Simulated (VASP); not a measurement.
**TiB: single point with PBE**

Crystal: TiB.

```xyz
2
Lattice="0.0000 2.1010 2.1010 2.1010 0.0000 2.1010 2.1010 2.1010 0.0000" Properties=species:S:1:pos:R:3 pbc="T T T"
Ti    3.0649    3.2381    3.2381
B     0.0000    0.0000    0.0000
```

The cell isn't the ideal one: all Ti atoms moved -0.150 Å, as atom 1 towards its neighbour atom 2 (B) at 1.820 Å.

```json
{
 "Program": "VASP 6.6.1",
 "Task": "single point",
 "Functional": "PBE",
 "Potentials or basis": "VASP PAW PBE potentials, release 64 (Ti_sv, B)",
 "Cutoff": "520 eV",
 "k mesh": "20 × 20 × 20",
 "Occupations": "gaussian, width 0.15 eV",
 "Spin": "no spin polarisation",
 "Dipole correction": "no",
 "Further INCAR settings": "ALGO = Fast; EDIFF = 1e-07; NBANDS = 14"
}
```

The pressure is 120.6 GPa, the largest force is 2.136 eV/Å and the band gap on the k mesh is none (metal or under the smearing width).

Forces in eV/Å, atoms in the order of the input:
```
Ti   1.233 -1.233 -1.233
B   -1.233  1.233  1.233
```

Stress tensor (GPa, compression positive):
```
120.59  22.46  22.46
 22.46 120.59 -22.46
 22.46 -22.46 120.59
```

Levels at points of the mesh, in eV from the Fermi level:
```csv
k point,band 6,band 7,band 8,band 9,band 10,band 11
"(0.00, 0.00, 0.00)",-2.14,-2.14,-1.52,3.24,3.24,10.27
"(0.50, 0.00, 0.00)",-2.79,-1.80,-1.80,4.21,4.21,6.84
"(0.00, 0.50, 0.00)",-2.44,-1.40,-0.70,3.79,4.28,5.67
"(0.50, 0.50, 0.00)",-4.21,0.86,1.68,2.24,4.69,5.78
```

It took 3.4 min on 1 thread of Intel(R) Xeon(R) Platinum 8559C (Emerald Rapids) (shared host), peak memory 0.33 GiB.

Caveat: the pressure on the cell as given is tens of GPa; forces of over 1 eV/Å show positions far from the minimum, so gaps and moduli don't describe the material at rest.
